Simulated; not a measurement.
# Compressing WO3: a fit and a missing row

WO3, Pm-3m, a = 3.826 Å. This ideal cubic frame isn't the form found at ambient conditions: the real crystal tilts its octahedra, which makes it much softer and changes the gap. The program: PBE, PAW, 420 eV, Γ-centred 8×8×8 mesh on 4 atoms, Gaussian smearing 0.02 eV; no spin polarisation. Symmetry fixes shape and atoms, so the cell is only scaled; pressure is positive in compression.

| V (Å³/atom) | P (GPa) |
| --- | --- |
| 12.323 | ? |
| 12.743 | 27.14 |
| 13.163 | 16.57 |
| 13.583 | 7.60 |
| 14.003 | 0.00 |
| 14.423 | -6.43 |
| 14.843 | -11.88 |
| 15.403 | -17.86 |

**Question.** Take V0 = 14.003 Å³/atom, fit the third-order Birch–Murnaghan form to the other rows, and predict the missing pressure.

**Answer.** With the Eulerian strain f = ½[(V0/V)^(2/3) − 1] and y = P/[3f(1 + 2f)^(5/2)], the form is the line y = B0 + 1.5 B0 (B0′ − 4) f. Rows (f, y): 0.03244, 238.3; 0.02105, 236.7; 0.01025, 234.9; -0.00975, 230.9; -0.01905, 229.1; -0.03078, 226.7. Means f = 0.0006933, y = 232.77; Σ(Δf)² = 0.003003, ΣΔfΔy = 0.5589; the slope is their ratio. y = 232.6 + 186.1 f GPa, so B0 = 232.6 GPa and B0′ = 4 + 2 × (186.1)/(3 × 232.6) = 4.53. At V = 12.323, f = 0.04447, y = 240.88 and P = 39.76 GPa. The run gave 39.63 GPa, so the fit is 0.13 GPa too high, a small miss on the scale of the series.

Spin–orbit coupling is left out, which can shift energies with elements as heavy as these.

Wall-clock times with 4 atoms in the input, where recorded: PBE single point (7 runs), 1.8 to 2.5 s each; PBE cell relaxation, 14 s. They ran on one thread of Arm Neoverse V2. Launch command: `dft run input.yaml --threads 1 --pin off --max-ram 2560MiB --backend cpu --events-out ev --progress --plain --runs-dir out`. This isn't a like-for-like benchmark. The hosts were shared, so the times are rough. The program was a development build.
